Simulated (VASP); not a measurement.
BW2:

```
W B
1.0
    -2.78400    2.78400    2.37200
     2.78400   -2.78400    2.37200
     2.78400    2.78400   -2.37200
W B
4 2
Direct
  0.83080 0.66920 0.50000
  0.33080 0.83080 0.16160
  0.16920 0.33080 0.50000
  0.66920 0.16920 0.83840
  0.75000 0.75000 0.00000
  0.25000 0.25000 0.00000
```

```yaml
Program: VASP 6.6.1
Task: single point
Functional: PBEsol
Potentials_or_basis: VASP PAW PBE potentials, release 64 (W_sv, B)
Cutoff: 520 eV
k_mesh: 7 × 7 × 7
Occupations: fermi-dirac, width 0.05 eV
Spin: no spin polarisation
```

On this cell: pressure -2.7 GPa; largest force 0.108 eV/Å; band gap on the k mesh none (metal or under the smearing width).

The same run follows on a disturbed copy (atoms moved at random, drawn with an rms of 0.05 Å):

```
CELL_PARAMETERS angstrom
-2.78400 2.78400 2.37200
2.78400 -2.78400 2.37200
2.78400 2.78400 -2.37200
ATOMIC_POSITIONS crystal
W 0.83219 0.65235 0.49690
W 0.32833 0.83690 0.17120
W 0.17000 0.33254 0.49698
W 0.67920 0.17815 0.83718
B 0.74743 0.74490 0.99381
B 0.26054 0.25156 0.99761
```

**Question.** What changes?

**Answer.** The energy (extrapolated to zero smearing) moves by +24.9 meV/atom; pressure -2.2 GPa; largest force 1.784 eV/Å; band gap on the k mesh none (metal or under the smearing width).

Forces on the atoms (eV/Å):
```
W    1.265 -0.898  0.881
W   -1.293 -0.028  0.519
W   -0.572  0.614 -0.293
W   -0.029  0.556 -0.983
B    0.477  0.005 -0.087
B    0.151 -0.250 -0.037
```

Stress tensor (GPa, compression positive):
```
-2.38 -0.44  0.10
-0.44 -1.88  0.96
 0.10  0.96 -2.24
```

Caveats: the PAW data sets were made with another functional, which shifts forces and pressure a little.

Of two timed runs behind this (PBEsol single point; inputs of 6 atoms), the shorter took 35 s of wall time and the longer 2.8 min, on 2 MPI ranks of Intel Xeon Platinum 8488C (Sapphire Rapids). Launch command: `mpirun -np 2 vasp_std > vasp.out`. The hosts were shared with other jobs, which can slow a run.
